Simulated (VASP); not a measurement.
**SiGe under changes of volume**

One of the cells (20.772 Å³/atom); the others are scaled copies at fixed shape and fractional positions:

```xyz
4
Lattice="3.8731 0.0000 0.0000 -1.9365 3.3542 0.0000 0.0000 0.0000 6.3956" Properties=species:S:1:pos:R:3 pbc="T T T"
Ge    0.0000    2.2361    0.0028
Ge    1.9365    1.1181    3.2007
Si    0.0000    2.2361    2.3955
Si    1.9365    1.1181    5.5933
```

The cell comes from a database or a generator and needn't be the stable form of this composition.

* Program: VASP 6.6.1
* Functional: LDA
* Potentials or basis: VASP PAW LDA potentials, release 64 (Ge_d, Si)
* Cutoff: 520 eV
* k mesh: 8 × 8 × 4
* Occupations: gaussian, width 0.02 eV
* Spin: no spin polarisation

| volume (Å³/atom) | energy over the lowest point (meV/atom) | pressure (GPa) | gap on the mesh (eV) | largest force (eV/Å) |
| --- | --- | --- | --- | --- |
| 19.941 | ? | ? | ? | ? |
| 20.356 | 2.22 | 1.7 | 0.29 | 0.007 |
| 20.772 | 0.00 | -0.1 | 0.32 | 0.000 |
| 21.187 | 2.20 | -1.7 | 0.35 | 0.008 |
| 21.602 | 8.33 | -3.1 | 0.32 | 0.015 |

Q: What does the run at 19.941 Å³/atom give?

A: Energy over the lowest point 9.35 meV/atom; pressure 3.7 GPa; gap on the mesh 0.25 eV; largest force 0.016 eV/Å.

Worked out: A Birch-Murnaghan fit of order 2 (a polynomial in V^(-2/3)) to the other rows has its minimum at 20.77 Å³/atom with B0 = V·E''(V) = 85 GPa at fixed shape and positions, which overstates the stiffness. It gives 9.26 meV/atom at 19.941 Å³/atom, against the run's 9.35, and -dE/dV = 3.7 GPa, against 3.7. A parabola through the other rows of the gap, of slope 4.4 eV per unit of ln V there, extrapolates to 0.21 eV, against the run's 0.25.

Energies are extrapolated to zero smearing.

A mesh can miss the band edges. Spin-orbit coupling on Ge is left out.

Timing: 5 timed runs behind this (LDA equation of state; inputs of 4 atoms) needed 29 to 45 s of wall time each (median 39 s), on 2 MPI ranks of Intel Xeon Platinum 8375C (Ice Lake). Launch command: `mpirun -np 2 vasp_std > vasp.out`. The hosts were shared with other jobs, which can slow a run.
